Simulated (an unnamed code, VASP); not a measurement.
**Two plane-wave programs on MgS**

```
Mg S
1.0
     4.05297    0.00000    0.00000
    -2.02649    3.50998    0.00000
     0.00000    0.00000    6.49431
Mg S
2 2
Direct
  0.33333 0.66667 0.99709
  0.66667 0.33333 0.49709
  0.33333 0.66667 0.37791
  0.66667 0.33333 0.87791
```

Alike in both runs: functional PBE; k mesh 6 × 6 × 4; occupations gaussian, width 0.02 eV; no spin polarisation.

The unnamed code relaxed the structure, and its values are those at the end. VASP's run is a single point on that final structure, the one shown.

|  | VASP | unnamed code |
| --- | --- | --- |
| version | VASP 6.6.1 | unnamed code |
| potentials or method | VASP PAW PBE potentials, release 64 (Mg, S) | scalar-relativistic, plane waves, PAW |
| plane-wave cutoff (eV) | 520 | 420 |
| valence electrons in the cell | 16 | 32 |

The unnamed code gave:

```
gap on the k mesh at the Fermi level (eV) : 3.38
least direct gap on the mesh (eV)         : 3.38
pressure (GPa)                            : 0.0
```

Problem. What did VASP give for the same quantities?

Solution. gap on the k mesh at the Fermi level (eV): 3.37; least direct gap on the mesh (eV): 3.37; pressure (GPa): -0.1.

With one functional, cell and mesh, what is left measures potentials, basis and numerics. The two sets of potentials don't hold the same shells in valence.

Time and hardware:

|  | unnamed code | VASP |
| --- | --- | --- |
| wall time | 8.4 s | not given |
| run on | 1 thread | 1 core |
| processor | Intel Xeon 6975P-C (Granite Rapids) | Intel Xeon Platinum 8559C (Emerald Rapids) |
| launch command | `dft run input.yaml --threads 1 --pin off --max-ram 2560MiB --backend cpu --events-out ev --progress --plain --runs-dir out` | `mpirun -np 1 vasp_std > vasp.out` |

Each time is that of a single run on a host shared with other jobs, which can slow it. The unnamed code's time covers its whole relaxation, of 5 steps. The unnamed code was a development build.
